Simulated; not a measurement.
**Rb3Sb: two-dimensional strain map**

Method: DFT PBE, scalar-relativistic, plane waves, PAW. Cutoff 420 eV, Γ-centred 8×8×8 k-points, Gaussian smearing of 0.05 eV. Spin–orbit coupling is left out, which matters for the heavy elements here. No spin polarisation. Energies are free energies at this smearing, counted from the undisturbed cell; pressure is positive in compression.

The starting cell (as given, not relaxed at this level; it stands at 0.4 GPa, and it needn't be the usual structure):

```
Rb Sb
1.0
     0.00000    4.43159    4.43159
     4.43159    0.00000    4.43159
     4.43159    4.43159    0.00000
Rb Sb
3 1
Direct
  0.00000 0.00000 0.00000
  0.75000 0.75000 0.75000
  0.25000 0.25000 0.25000
  0.50000 0.50000 0.50000
```

The cell is strained by p along both x and y and by q along z, fractional coordinates fixed. Points are written (p, q).

Energy above the undisturbed cell in meV/atom (a dash: not computed):

```
 p \ q  -0.080  0.000  0.080
-0.080   155.4   74.3   33.7
 0.000    24.7    0.0    2.3
 0.080     9.6   19.4      –
```

Pressure in GPa:

```csv
p \ q,-0.080,0.000,0.080
-0.080,5.8,3.4,1.8
0.000,1.7,0.4,-0.4
0.080,-0.3,-1.0,–
```

Gap on the k-mesh in eV:

```csv
p \ q,-0.080,0.000,0.080
-0.080,1.36,0.87,0.44
0.000,0.67,0.51,0.23
0.080,0.21,0.11,–
```

Run times: 8 of the runs behind this (PBE single point; inputs of 4 atoms) took 5.2 to 15 s of wall time each (median 12 s), on one thread (processor not recorded). The program was a development build.
